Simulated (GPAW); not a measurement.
Here is a GPAW 26.7.0 calculation.

The input run.py:

```python
import numpy as np
from ase import Atoms
from ase.dft.bandgap import bandgap
from ase.io import write
from ase.units import GPa
from gpaw import GPAW, PW, setup_paths
from gpaw.spinorbit import soc_eigenstates

setup_paths.insert(0, '.')

atoms = Atoms(['Te', 'Te', 'Nb'],
              cell=[[3.7204640793, 0.0, 0.0],
                    [-1.8602320396, 3.2220164065, 0.0],
                    [0.0, 0.0, 7.1482664684]],
              scaled_positions=[[0.3333333333, 0.6666666667, 0.25436777],
                                [0.6666666667, 0.3333333333, 0.74563223],
                                [0.0, 0.0, 0.0]],
              pbc=True)

calc = GPAW(mode=PW(600),
            xc='PBEsol',
            kpts={'size': (8, 8, 4), 'gamma': True},
            occupations={'name': 'fermi-dirac', 'width': 0.05},
            nbands=25,
            convergence={'density': 1e-05, 'energy': 1e-05},
            maxiter=150,
            txt='gpaw.txt')
atoms.calc = calc
energy = atoms.get_potential_energy()
forces = atoms.get_forces()
stress = atoms.get_stress()
calc.write('gs.gpw')
write('result.traj', atoms)
print(f'Energy: {energy:.6f} eV')
print('Forces (eV/A):')
print(forces.round(4))
print('Stress (GPa):', (stress / GPa).round(3))
print('Fermi level:', round(calc.get_fermi_level(), 4), 'eV')
print(f'Gap: {bandgap(calc)[0]:.4f} eV, direct: {bandgap(calc, direct=True)[0]:.4f} eV')

path = atoms.cell.bandpath('GMKGALHA,LM,KH', npoints=100, eps=1e-4)
bs_calc = calc.fixed_density(kpts=path, symmetry='off', nbands=42,
                             convergence={'bands': 'CBM+6.0', 'eigenstates': 1e-6}, txt='bands.txt')
bs = bs_calc.band_structure()
bs.write('bs.json')
print(f'Gap on the path: {bandgap(bs_calc)[0]:.4f} eV')

soc = soc_eigenstates(bs_calc, theta=54.7, phi=45)
np.savetxt('soc_bands.dat', soc.eigenvalues(), fmt='%.4f')
mesh = soc_eigenstates('gs.gpw', theta=54.7, phi=45)
np.savetxt('soc_mesh.dat', mesh.eigenvalues(), fmt='%.4f')
print('Fermi level with spin-orbit coupling:', round(mesh.fermi_level, 4), 'eV')
```

Potentials or basis: PAW data sets generated in the run's folder for this functional, pw.

The run is started by

```bash
$ gpaw-setup -f PBEsol Nb Te
$ OMP_NUM_THREADS=1 python run.py
```

Problem. What does it give for the pressure?

Solution. -4.0 GPa.

Problem. What does it give for the largest force?

Solution. 0.193 eV/Å.

Problem. Predict the band gap along the path.

Solution. None (metal or under the smearing width).

Forces on the atoms (eV/Å):
```
Te   0.000  0.000 -0.193
Te   0.000  0.000  0.193
Nb   0.000  0.000  0.000
```

Caveat: spin-orbit coupling was added after a scalar SCF, so levels and gaps hold it while energy, forces, pressure and moments don't; this program's spin-orbit splittings come out too wide for heavy elements; this functional lacks dispersion, which binds the layers, so the pressure and a relaxed spacing across them are unreliable.

Time and hardware: the PBEsol band structure behind this (3 atoms in its input) took 3.1 min of wall time on one thread of Arm Neoverse V1. The host was shared, so the time is rough.
